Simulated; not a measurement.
# Ti2C (R-3m): further runs, part 2 of 2

The steps go on from the part before.

## 4. Relaxation of cell and atoms, PBEsol, target pressure 5 GPa, at which the enthalpy is minimised

input.yaml reads:

```yaml
crystal:
  lattice:
    - [1.540698181, 0.8895225095, 4.8137698526]
    - [-1.540698181, 0.8895225095, 4.8137698526]
    - [0.0, -1.7790450191, 4.8137698526]
  atoms:
    - { symbol: Ti, position: [0.75450217, 0.75450217, 0.75450217] }
    - { symbol: Ti, position: [0.24549783, 0.24549783, 0.24549783] }
    - { symbol: C, position: [0.5, 0.5, 0.5] }
hamiltonian:
  xc: pbesol
  pseudopotentials: { kind: paw }
kpoints:
  mp_grid: { grid: [10, 10, 10] }
scf:
  occupations: { method: fermi_dirac, width: 0.05 }
output:
  forces: true
  stress: true
  eigenvalues: true
relax:
  f_tol: 0.01
  max_steps: 40
  cell: { stress_tol: 0.05, p_target: 5.0 }
```

Potentials or basis: built-in PAW.

Command:

```console
$ dft run input.yaml --threads 2 --pin off --max-ram 5632MiB --backend cpu --events-out ev --progress --plain --runs-dir out
```

Output:

```text
Warning: RAYON_NUM_THREADS=2 ignored (pool sized by the plan → 2); use --threads N
basis.fft_grid_basis auto: the FFT boxes are laid along the combinations [[1, 0, -1], [0, 1, -1], [0, 0, 1]] of the cell's own vectors, 3.081, 3.081 and 5.132 Å long. The dense box has 24×24×36 points. Along the cell's own vectors, as sized, it would have 36×36×36, 2.25 times as many. Of the 12 symmetry operations that the crystal satisfies within crystal.symmetry.tolerance (time reversal apart; of a slab, those that keep its plane) the dense box along the cell's own vectors carries 12, and the one as laid loses 8 of those. basis.fft_grid_basis: typed keeps the cell's own vectors: state it where this run's energies or levels are differenced outside the engine with another run's, or held beside a run that keeps those vectors.
Engine: dft, x86_64-unknown-linux-gnu
Pseudopotentials: kind: paw
Pseudopotential: Ti, paw, valence charge 12, recommended cutoff 420 eV (normal), Ti.paw
Pseudopotential: C, paw, valence charge 4, recommended cutoff 420 eV (normal), C.paw
Functional definition: PBEsol
[... 161 lines left out ...]
  k-point 1: bands = ["-42.2028", "-42.0808", "-18.9480", "-18.3963", "-18.3656", "-18.3086", "-18.2879", "-18.2765", "2.8071", "9.2950", "11.0016", "11.5851", "12.5539", "14.4562", "14.7494", "15.2604", "15.8174", "16.2499"]
  k-point 2: bands = ["-42.1797", "-42.0756", "-18.8876", "-18.4974", "-18.4157", "-18.3875", "-18.3189", "-18.3025", "3.2010", "9.8066", "10.3299", "11.6609", "12.7078", "13.9969", "15.0661", "15.0681", "15.5815", "16.4313"]
  k-point 115: bands = ["-42.1676", "-42.1274", "-18.7246", "-18.5378", "-18.3222", "-18.3222", "-18.3022", "-18.3022", "2.9777", "8.2975", "11.7339", "11.7339", "13.3667", "14.1231", "15.0421", "15.0421", "16.0543", "16.0543"]
--- Relaxed structure (6 steps of the walk, 6 accepted, 2 SCFs on fresh bases) ---
  F+E_penalty+E_count = -5196.59083212 eV   max|allowed force component| = 5.007e-5 eV/Å   (the final SCF, on the basis selected at the relaxed cell)
  cell:  # Å, volume = 37.2747 Å³
    - [1.5125208377100008, 0.8732543127905026, 4.703495670177628]
    - [-1.5125208377100008, 0.8732543127905026, 4.703495670177628]
    - [-3.720871579470163e-34, -1.7465086256298599, 4.703495670168557]
  atoms:
    - { symbol: Ti, position: [0.7528486579806939, 0.7528486579806939, 0.7528486579806939] }
    - { symbol: Ti, position: [0.24715134201930633, 0.24715134201930633, 0.24715134201930636] }
    - { symbol: C, position: [0.5, 0.5, 0.5000000000000001] }
```

It took 43 s on 2 threads of Intel Xeon at 2.50GHz (Skylake/Cascade Lake), shared host; peak memory 0.42 GiB.

Results:

- Free energy: -5196.5908 eV
- Relaxed volume: 12.42 Å³/atom
- Relaxed cell: a = 5.017 Å, b = 5.017 Å, c = 5.017 Å, α = 35.09°, β = 35.09°, γ = 35.09°
- Space group after relaxing (to 0.05 Å): R-3m (No. 166)
- Energy change on relaxing (the enthalpy is what falls): +1.3 meV/atom
- Ionic steps: 8
- Pressure after relaxing: 5.0 GPa
- Band gap on the k mesh: none (metal or under the smearing width)

Step by step:
| step | energy change (eV) | largest force (eV/Å) | volume (Å³) |
| --- | --- | --- | --- |
| 1 | 0.0000 | 0.1878 | 39.58 |
| 2 | 0.0997 | 0.6955 | 35.83 |
| 3 | -0.0043 | 0.0441 | 37.52 |
| 4 | 0.0005 | 0.0231 | 37.34 |
| 5 | 0.0019 | 0.0016 | 37.29 |
| 6 | 0.0035 | 0.0014 | 37.29 |
| 7 | 0.0038 | 0.0001 | 37.27 |
| 8 | 0.0038 | 0.0001 | 37.27 |

Final structure:
```
Ti C
1.0
     1.51252    0.87325    4.70350
    -1.51252    0.87325    4.70350
     0.00000   -1.74651    4.70350
Ti C
2 1
Direct
  0.75285 0.75285 0.75285
  0.24715 0.24715 0.24715
  0.50000 0.50000 0.50000
```

Caveat: the plane-wave basis is chosen anew once the cell has moved, so the energies of steps on either side of that aren't comparable; the PAW data sets come from PBE, with cores solved anew for the run's functional, which leaves a small shift of forces and pressure.

## 5. Relaxation of cell and atoms, PBEsol, target pressure 10 GPa, at which the enthalpy is minimised

input.yaml, as its differences from that of step 4:

```diff
@@ -20,2 +20,6 @@
   eigenvalues: true
+  write_density: true
+  write_potential: true
+  elf: true
+  volumetric_format: npy
 relax:
@@ -23,2 +27,2 @@
   max_steps: 40
-  cell: { stress_tol: 0.05, p_target: 5.0 }
+  cell: { stress_tol: 0.05, p_target: 10.0 }
```

Potentials or basis: built-in PAW.

Command:

```console
$ dft run input.yaml --threads 2 --pin off --max-ram 5632MiB --backend cpu --events-out ev --progress --plain --runs-dir out
```

Output:

```text
Warning: RAYON_NUM_THREADS=2 ignored (pool sized by the plan → 2); use --threads N
basis.fft_grid_basis auto: the FFT boxes are laid along the combinations [[1, -1, 0], [0, 1, 0], [0, -1, 1]] of the cell's own vectors, 3.081, 5.132 and 3.081 Å long. The dense box has 24×36×24 points. Along the cell's own vectors, as sized, it would have 36×36×36, 2.25 times as many. Of the 12 symmetry operations that the crystal satisfies within crystal.symmetry.tolerance (time reversal apart; of a slab, those that keep its plane) the dense box along the cell's own vectors carries 12, and the one as laid loses 8 of those. basis.fft_grid_basis: typed keeps the cell's own vectors: state it where this run's energies or levels are differenced outside the engine with another run's, or held beside a run that keeps those vectors. Those combinations have planes normal to reciprocal vector 3, as the cell's own vectors have. Each planar average written beside output.write_density, output.write_potential has a row for each plane of the box: 24. The volumetric files lie along those combinations, not along the cell's own vectors: a cube or XSF file states them, and fields.json those of NumPy files.
[... 7 set-up lines as earlier in the session ...]
Crystal: 3 atoms, lattice volume = 39.583 Å³
Basis set: ecut = 420 eV, 785 PW (Γ), FFT grids on a1−a2, a2, −a2+a3, exchange–correlation on 48×72×48 points (8 copies of the dense FFT grid, shifted against one another)
Bands: 18, of which v1, the nominal top of the filled ones, is band 14 counted from 1 (13 counted from 0)
[... 2 set-up lines as earlier in the session ...]
k-points: 116 of 1000
[... 10 set-up lines as earlier in the session ...]
SCF iter   1: F=—  HF=-5196.604349 eV  |F-HF|=—  |Δ(HF+E_count)|=         —  Δρ=8.91e-3  dr2=2.61e-2  ethr=1.77e-3  ⟨swp⟩=4.2  Hψ=8172  notcnv=0
preconditioner: auto → Kerker (q_TF=auto, 2.575 Å⁻¹)  [metal: Δε(μ)=0.029 eV  Ē_g=5.388 eV  σ=0.050 eV  W_gap=0.14  n_scr=14 (ndim 8)  ℏωp=20.4 eV  f_vac=0.000  D(μ)=1.99/eV (n_scr^D=22)]
SCF iter   2: F=—  HF=-5196.597557 eV  |F-HF|=—  |Δ(HF+E_count)|=   6.79e-3  Δρ=4.65e-3  dr2=9.98e-3  ethr=9.34e-5  ⟨swp⟩=2.0  Hψ=3422  notcnv=0
SCF iter   3: F=—  HF=-5196.594852 eV  |F-HF|=—  |Δ(HF+E_count)|=   2.71e-3  Δρ=9.51e-4  dr2=8.66e-4  ethr=3.56e-5  ⟨swp⟩=2.1  Hψ=2745  notcnv=0
SCF iter   4: F=—  HF=-5196.594678 eV  |F-HF|=—  |Δ(HF+E_count)|=   1.73e-4  Δρ=3.68e-4  dr2=7.23e-5  ethr=3.09e-6  ⟨swp⟩=2.0  Hψ=2736  notcnv=0
SCF iter   5: F=—  HF=-5196.594668 eV  |F-HF|=—  |Δ(HF+E_count)|=   1.05e-5  Δρ=8.28e-5  dr2=4.11e-6  ethr=2.58e-7  ⟨swp⟩=2.0  Hψ=2795  notcnv=0
SCF iter   6: F=—  HF=-5196.594667 eV  |F-HF|=—  |Δ(HF+E_count)|=   6.37e-7  Δρ=2.15e-5  dr2=1.71e-7  ethr=1.47e-8  ⟨swp⟩=2.0  Hψ=2665  notcnv=0
SCF iter   7: F=-5196.594667 eV  HF=-5196.594667 eV  |F-HF|=8.30e-9  |Δ(HF+E_count)|=   2.99e-8  Δρ=7.18e-6  dr2=1.87e-8  ethr=3.57e-10  ⟨swp⟩=6.5  Hψ=10891  notcnv=0
SCF 1 converged in 7 iterations: F = -5196.594667 eV  dr2 = 1.87e-8
relax step   1: F+E_penalty+E_count = -5196.59466733 eV  Δ(F+E_penalty+E_count) = +0.000e0 eV  max|allowed force component| = 1.878e-1 eV/Å  Δτ_max = 0.0000 Å  P = -4.638 GPa  Ω = 39.583 Å³  (7 SCF iters, dr2 threshold 1.00e-7 eV, accepted)
Crystal: 3 atoms, lattice volume = 35.352 Å³
Basis set: ecut = 420 eV, 675 PW (Γ), FFT grids on a1−a2, a2, −a2+a3, exchange–correlation on 48×72×48 points (8 copies of the dense FFT grid, shifted against one another)
[... 85 lines left out ...]
iter 5 did not close the SCF: its close was put off for the readings that it lacked (scf_convergence_deferred on its scf_iter line)
SCF iter   5: F=-5196.542495 eV  HF=-5196.542495 eV  |F-HF|=2.73e-12  |Δ(HF+E_count)|=  9.09e-13  Δρ=5.48e-9  dr2=1.12e-14  ethr=1.00e-12  ⟨swp⟩=1.0  Hψ=2088  notcnv=0
iter 6 did not close the SCF: its close was put off for the readings that it lacked (scf_convergence_deferred on its scf_iter line)
SCF iter   6: F=-5196.542495 eV  HF=-5196.542495 eV  |F-HF|=0.00e0  |Δ(HF+E_count)|=    0.00e0  Δρ=8.65e-10  dr2=3.47e-16  ethr=1.00e-12  ⟨swp⟩=1.0  Hψ=2088  notcnv=0
SCF iter   7: F=-5196.542495 eV  HF=-5196.542495 eV  |F-HF|=1.82e-12  |Δ(HF+E_count)|=    0.00e0  Δρ=3.27e-10  dr2=3.78e-17  ethr=1.00e-12  ⟨swp⟩=1.1  Hψ=4649  notcnv=0
SCF 8 converged in 7 iterations: F = -5196.542495 eV  dr2 = 3.78e-17
relax step   8: F+E_penalty+E_count = -5196.54249469 eV  Δ(F+E_penalty+E_count) = +8.067e-6 eV  max|allowed force component| = 2.038e-4 eV/Å  Δτ_max = 0.0000 Å  P = +9.999 GPa  Ω = 36.233 Å³  stress off target by 3.08e-3 GPa  SCF on the basis re-selected at this cell (its energy is not comparable with the rows above)  (7 SCF iters)
basis re-selected at this cell: Δ(F+E_penalty+E_count) = +8.067e-6 eV, ΔP = -0.000 GPa vs the last step (what re-selecting the basis moved, of the pressure what is left beyond the Pulay correction that the steps carried, after the strain that the cell walked since its last selection, with what the two solves' SCF thresholds leave and, on support functions, any second-order correction that the steps lacked; it is no measure of the basis error at this ecutwfc). This SCF's stress stands 3.08e-3 GPa from its target on what of the cell is left free (relax.cell.stress_tol is 5.00e-2 GPa) and its largest allowed force component is 2.04e-4 eV/Å (relax.f_tol is 1.00e-2 eV/Å): within both
SCF converged after 7 iterations
Free energy (F): -5196.542495 eV
Harris-Foulkes:  -5196.542495 eV  (|F-HF|=1.82e-12)
Internal energy: -5196.529018 eV  (E = F + TS)
E sigma→0 (E₀):  -5196.535756 eV
Entropy (-TS):   -0.013477 eV (-4.492 meV/atom)
Fermi energy:    14.588648 eV
--- Per-component energies (eV) ---
  E_band       = -253.113254
  E_kinetic    = 640.570654
  E_local      = -1629.771764  (includes V_loc(G=0)·N_el)
  E_nonlocal   = 42.999872
  E_hartree    = 673.523881
  E_xc         = -244.933019
  E_vxc        = -307.442886  (∫ρ·V_xc dr)
  E_paw        = -2139.496796  (= ΣΔE_a)
  E_vpaw       = -346.517120  (= ΣTr[D̂ρ^β])
  E_aug_tail   = 0.000227  (compensation charges beyond the density's cutoff)
  E_ewald      = -2539.721942
  E_core_change = 0.299869  (= ΣΔE_core)
  E_smearing   = -0.013477  (= −TS)
  E_closure    = -0.000000  (closes the sum)
  Σ components = -5196.542495   (vs F -5196.542495, Δ=0.00e0)
--- Forces (eV/Å), atoms counted from 1 ---
  atom   1  Ti     0.00000000     0.00000000    -0.00020375
  atom   2  Ti     0.00000000    -0.00000000     0.00020375
  atom   3  C      0.00000000     0.00000000     0.00000000
  max |Σ_I F_I| component: 1.85e-17 eV/Å
--- Stress (GPa, compression-positive) ---
        9.997082       0.000000      -0.000000
        0.000000       9.997082      -0.000000
       -0.000000      -0.000000      10.003082
  P = ⅓ Tr σ = 9.9991 GPa (99.991 kbar)
--- Band table (eV; the first three rows and the last of 116) ---
  k-point 0: bands = ["-41.6777", "-41.5345", "-18.4710", "-17.8123", "-17.8123", "-17.7133", "-17.7133", "-17.7128", "3.0673", "9.5032", "12.0075", "12.0075", "12.7142", "15.1085", "15.1085", "15.6941", "16.7669", "16.7669"]
  k-point 1: bands = ["-41.6683", "-41.5320", "-18.4468", "-17.8538", "-17.8208", "-17.7597", "-17.7246", "-17.7244", "3.2234", "9.6990", "11.4610", "12.0501", "13.0782", "14.9270", "15.2251", "15.7782", "16.3415", "16.7987"]
  k-point 2: bands = ["-41.6426", "-41.5264", "-18.3791", "-17.9616", "-17.8785", "-17.8428", "-17.7599", "-17.7545", "3.6304", "10.2194", "10.7737", "12.1316", "13.2076", "14.4640", "15.5482", "15.5529", "16.1126", "16.9849"]
  k-point 115: bands = ["-41.6227", "-41.5903", "-18.1810", "-18.0204", "-17.7692", "-17.7692", "-17.7572", "-17.7572", "3.4221", "8.6953", "12.2221", "12.2221", "13.9434", "14.5054", "15.5353", "15.5353", "16.6103", "16.6103"]
--- Relaxed structure (6 steps of the walk, 6 accepted, 2 SCFs on fresh bases) ---
  F+E_penalty+E_count = -5196.54249469 eV   max|allowed force component| = 2.038e-4 eV/Å   (the final SCF, on the basis selected at the relaxed cell)
  cell:  # Å, volume = 36.2331 Å³
    - [1.500536034367895, 0.8663348833549543, 4.6453904220321505]
    - [-1.500536034367895, 0.8663348833549543, 4.6453904220321505]
    - [2.333495348515815e-33, -1.7326697667581599, 4.6453904220231514]
  atoms:
    - { symbol: Ti, position: [0.7518238984599045, 0.7518238984599045, 0.7518238984599045] }
    - { symbol: Ti, position: [0.24817610154009548, 0.24817610154009548, 0.2481761015400955] }
    - { symbol: C, position: [0.49999999999999994, 0.49999999999999994, 0.4999999999999999] }
```

Wall time 46 s (2 threads of Intel Xeon at 2.50GHz (Skylake/Cascade Lake), shared host); peak memory 0.42 GiB.

Results:

| Property | Result |
| --- | --- |
| Free energy | -5196.5425 eV |
| Relaxed volume | 12.08 Å³/atom |
| Relaxed cell | a = 4.958 Å, b = 4.958 Å, c = 4.958 Å, α = 35.23°, β = 35.23°, γ = 35.23° |
| Space group after relaxing (to 0.05 Å) | R-3m (No. 166) |
| Energy change on relaxing (the enthalpy is what falls) | +17.4 meV/atom |
| Ionic steps | 8 |
| Pressure after relaxing | 10.0 GPa |
| Band gap on the k mesh | none (metal or under the smearing width) |

Step by step:
```csv
step,energy change (eV),largest force (eV/Å),volume (Å³)
1,0.0000,0.1878,39.58
2,0.1361,0.6901,35.35
3,0.0368,0.0333,36.46
4,0.0473,0.0103,36.28
5,0.0491,0.0000,36.25
6,0.0513,0.0003,36.25
7,0.0522,0.0002,36.23
8,0.0522,0.0002,36.23
```

Final structure:
```
Ti C
1.0
     1.50054    0.86633    4.64539
    -1.50054    0.86633    4.64539
     0.00000   -1.73267    4.64539
Ti C
2 1
Direct
  0.75182 0.75182 0.75182
  0.24818 0.24818 0.24818
  0.50000 0.50000 0.50000
```

Caveat: the plane-wave basis is chosen anew once the cell has moved, so the energies of steps on either side of that aren't comparable; the PAW data sets come from PBE, with cores solved anew for the run's functional, which leaves a small shift of forces and pressure.

## 6. Relaxation of cell and atoms, PBEsol, target pressure 20 GPa, at which the enthalpy is minimised

input.yaml, as its differences from that of step 5:

```diff
@@ -27,2 +27,2 @@
   max_steps: 40
-  cell: { stress_tol: 0.05, p_target: 10.0 }
+  cell: { stress_tol: 0.05, p_target: 20.0 }
```

Potentials or basis: built-in PAW.

Command:

```console
$ dft run input.yaml --threads 2 --pin off --max-ram 5632MiB --backend cpu --events-out ev --progress --plain --runs-dir out
```

Wall time 45 s (2 threads of Intel Xeon at 2.50GHz (Skylake/Cascade Lake), shared host); peak memory 0.42 GiB.

It converged, with:

| Quantity | Value |
| --- | --- |
| Free energy | -5196.3849 eV |
| Relaxed volume | 11.51 Å³/atom |
| Relaxed cell | a = 4.858 Å, b = 4.858 Å, c = 4.858 Å, α = 35.48°, β = 35.48°, γ = 35.48° |
| Space group after relaxing (to 0.05 Å) | R-3m (No. 166) |
| Energy change on relaxing (the enthalpy is what falls) | +69.9 meV/atom |
| Ionic steps | 8 |
| Pressure after relaxing | 20.0 GPa |
| Band gap on the k mesh | none (metal or under the smearing width) |

The path:
```csv
step,energy change (eV),largest force (eV/Å),volume (Å³)
1,0.0000,0.1878,39.58
2,0.1658,0.4859,34.96
3,0.2112,0.0501,34.50
4,0.2041,0.0042,34.55
5,0.2052,0.0003,34.54
6,0.2080,0.0000,34.54
7,0.2097,0.0001,34.53
8,0.2097,0.0001,34.53
```

Final structure:
```
CELL_PARAMETERS angstrom
1.48043 0.85473 4.54778
-1.48043 0.85473 4.54778
0.00000 -1.70945 4.54778
ATOMIC_POSITIONS crystal
Ti 0.75023 0.75023 0.75023
Ti 0.24977 0.24977 0.24977
C 0.50000 0.50000 0.50000
```

Levels at points of the mesh, in eV from the Fermi level:
```tsv
k point	band 10	band 11	band 12	band 13	band 14	band 15	band 16	band 17	band 18
(0.00, 0.00, 0.00)	-5.21	-2.61	-2.61	-1.73	0.51	0.51	1.20	2.32	2.32
(0.00, 0.00, -0.50)	-4.86	-3.35	-2.42	-1.43	-1.16	0.34	1.87	2.82	3.51
(0.00, -0.50, -0.50)	-5.40	-3.03	-2.71	-2.01	-1.01	1.25	2.91	3.43	3.74
(-0.50, -0.50, -0.50)	-6.01	-2.35	-2.35	-0.44	-0.23	0.98	0.98	2.13	2.13
```

Caveat: the plane-wave basis is chosen anew once the cell has moved, so the energies of steps on either side of that aren't comparable; the PAW data sets come from PBE, with cores solved anew for the run's functional, which leaves a small shift of forces and pressure.

## 7. The runs side by side

```csv
cell,target pressure (GPa),gap on the mesh (eV),pressure (GPa)
relaxed,0,none,0.0
relaxed to 2 GPa,2,none,2.0
relaxed to 5 GPa,5,none,5.0
relaxed to 10 GPa,10,none,10.0
relaxed to 20 GPa,20,none,20.0
```

Alike in all rows: task relaxation of cell and atoms; level PBEsol; potentials or basis built-in PAW; no spin polarisation; k mesh 10 × 10 × 10; cutoff (eV) 420; smearing fermi-dirac 0.05 eV.

Caveats: the plane-wave basis is chosen anew once the cell has moved, so the energies of steps on either side of that aren't comparable; the PAW data sets come from PBE, with cores solved anew for the run's functional, which leaves a small shift of forces and pressure.

Total energies depend on the potentials used, so only differences within one code and one set of settings carry meaning.
